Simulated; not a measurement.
Ti2AlC:

```
CELL_PARAMETERS angstrom
3.05745 0.00000 0.00000
-1.52872 2.64783 0.00000
0.00000 0.00000 13.68598
ATOMIC_POSITIONS crystal
Ti 0.33333 0.66667 0.41599
Ti 0.66667 0.33333 0.91599
Ti 0.66667 0.33333 0.58401
Ti 0.33333 0.66667 0.08401
Al 0.66667 0.33333 0.25000
Al 0.33333 0.66667 0.75000
C 0.00000 0.00000 0.50000
C 0.00000 0.00000 0.00000
```

The cell comes from a database or a generator and needn't be the stable form of this composition.

- Program: an electronic-structure code
- Task: relaxation of cell and atoms
- Functional: BLYP
- Potentials or basis: built-in PAW
- Cutoff: 420 eV (not typed: the program's choice for these potentials)
- k mesh: 10 × 10 × 2
- Occupations: fermi-dirac, width 0.05 eV
- Spin: no spin polarisation

At the start: volume 13.85 Å³/atom.

Task: Where does the relaxation end?

Result: It ends after 8 steps and the volume is 14.45 Å³/atom (+4.3 %); space group P6_3/mmc (No. 194, to 0.05 Å).

Step by step:
```tsv
step	energy change (eV)	largest force (eV/Å)	volume (Å³)
1	0.0000	0.1444	110.80
2	-0.0462	0.4246	117.76
3	-0.0814	0.0863	115.65
4	-0.0827	0.0129	115.43
5	-0.0827	0.0003	115.51
6	-0.0876	0.0000	115.51
7	-0.0876	0.0001	115.57
8	-0.0876	0.0001	115.57
```

Final structure:
```yaml
crystal:
  lattice:
    - [3.10821, 0.00000, 0.00000]
    - [-1.55411, 2.69179, 0.00000]
    - [0.00000, 0.00000, 13.81299]
  atoms:
    - { symbol: Ti, position: [0.33333, 0.66667, 0.41669] }
    - { symbol: Ti, position: [0.66667, 0.33333, 0.91669] }
    - { symbol: Ti, position: [0.66667, 0.33333, 0.58331] }
    - { symbol: Ti, position: [0.33333, 0.66667, 0.08331] }
    - { symbol: Al, position: [0.66667, 0.33333, 0.25000] }
    - { symbol: Al, position: [0.33333, 0.66667, 0.75000] }
    - { symbol: C, position: [0.00000, 0.00000, 0.50000] }
    - { symbol: C, position: [0.00000, 0.00000, 0.00000] }
```

Caveat: the plane-wave basis is chosen anew once the cell has moved, so the energies of steps on either side of that aren't comparable; the PAW data sets come from PBE, with cores solved anew for the run's functional, which leaves a small shift of forces and pressure.

The BLYP cell relaxation behind this (8 atoms in its input) took 14 s of wall time on 4 threads of Arm Neoverse V2, with a peak memory of 0.52 GiB. The command was `dft run input.yaml --threads 4 --pin off --max-ram 11264MiB --backend cpu --events-out ev --progress --plain --runs-dir out`. The host was shared with other jobs. The program was a development build.
